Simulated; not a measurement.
# 4 guesses for GePt₂ and where they end

Level of theory: DFT PBE, scalar-relativistic, plane waves, PAW. All cells share a 420 eV cutoff and Γ-centred k meshes spaced at most about 0.3 Å⁻¹ (about 0.25 or finer for metals, 2π included). No spin polarisation in the final relaxations.

Each guess was relaxed in cell and atoms at zero pressure, within the symmetry of its start. All energies are static (0 K, no zero-point motion). Coordination counts Ge atoms around Pt (those within 1.25 times the shortest such distance or 1.15 times the sum of covalent radii; a plus sign parts nearer from farther groups; a slash parts the counts of unlike sites).

| guess | made from | start group | V start (Å³/atom) | end group | V end (Å³/atom) | coordination at the end | gap on mesh (eV) | E over the lowest end (meV/atom) |
| --- | --- | --- | --- | --- | --- | --- | --- | --- |
| 1 | random cell | Cmmm | 16.9 | P4/mmm | 19.5 | Pt 2/4 | 0 | 718 |
| 2 | random cell | P4_2/nnm | 16.6 | ? | ? | ? | ? | ? |
| 3 | random cell | R3m | 20.8 | R-3m | 16.7 | Pt 1+3 | 0 | 217 |
| 4 | a Materials Project cell | P-62m | 15.5 | P-62m (Fe2P) | 15.9 | Pt 4/5 | 0 | 0 |

Guess 2 as it starts:

```cif
data_structure
_symmetry_space_group_name_H-M 'P 1'
_symmetry_Int_Tables_number 1
_cell_length_a 4.3256
_cell_length_b 4.3256
_cell_length_c 5.3351
_cell_angle_alpha 90.000
_cell_angle_beta 90.000
_cell_angle_gamma 90.000
_cell_volume 99.82
loop_
_atom_site_label
_atom_site_type_symbol
_atom_site_fract_x
_atom_site_fract_y
_atom_site_fract_z
_atom_site_occupancy
Ge1 Ge 0.00000 0.00000 0.50000 1
Ge2 Ge 0.50000 0.50000 0.00000 1
Pt1 Pt 0.75000 0.75000 0.75000 1
Pt2 Pt 0.25000 0.25000 0.75000 1
Pt3 Pt 0.75000 0.25000 0.25000 1
Pt4 Pt 0.25000 0.75000 0.25000 1
```

Task: Predict the end of this guess and its energy over the lowest end.

Result: It ends in space group P4_2/nnm (No. 134), with a = 3.802 Å, c = 8.294 Å, 20.0 Å³/atom and no gap. It lies 0.40 eV/atom over the lowest end, above guess 3 and below guess 1. Counting Ge atoms around Pt, this end has Pt 2 and the lowest (guess 4) has Pt 4/5.

```cif
data_structure
_symmetry_space_group_name_H-M 'P 1'
_symmetry_Int_Tables_number 1
_cell_length_a 3.8022
_cell_length_b 3.8022
_cell_length_c 8.2938
_cell_angle_alpha 90.000
_cell_angle_beta 90.000
_cell_angle_gamma 90.000
_cell_volume 119.90
loop_
_atom_site_label
_atom_site_type_symbol
_atom_site_fract_x
_atom_site_fract_y
_atom_site_fract_z
_atom_site_occupancy
Ge1 Ge 0.00000 0.00000 0.50000 1
Ge2 Ge 0.50000 0.50000 0.00000 1
Pt1 Pt 0.75000 0.75000 0.75000 1
Pt2 Pt 0.25000 0.25000 0.75000 1
Pt3 Pt 0.75000 0.25000 0.25000 1
Pt4 Pt 0.25000 0.75000 0.25000 1
```

The zero of energy is the elements' standard structures at the same level; no fitted shifts are applied.

Task: Is the lowest end bound against the elements?

Result: Yes: its formation energy is −0.34 eV/atom. It lies below the elements, which doesn't yet make it stable against other compounds or structures.

These runs have no spin–orbit coupling, which can matter for Pt. Cells relaxed within their symmetry can be saddle points. Some types were kept out of the candidates beforehand, so the set may lack a known form.

Timing: 4 of the runs behind this (PBE cell relaxation; inputs of 3 to 9 atoms) took 70 s to 6 min of wall time each, on one thread of Intel Xeon at 2.7 GHz. Launch command: `dft run input.yaml --threads 1 --pin off --max-ram 2560MiB --backend cpu --events-out ev --progress --plain --runs-dir out`. The hosts were shared, so the times are rough. The program was a development build.
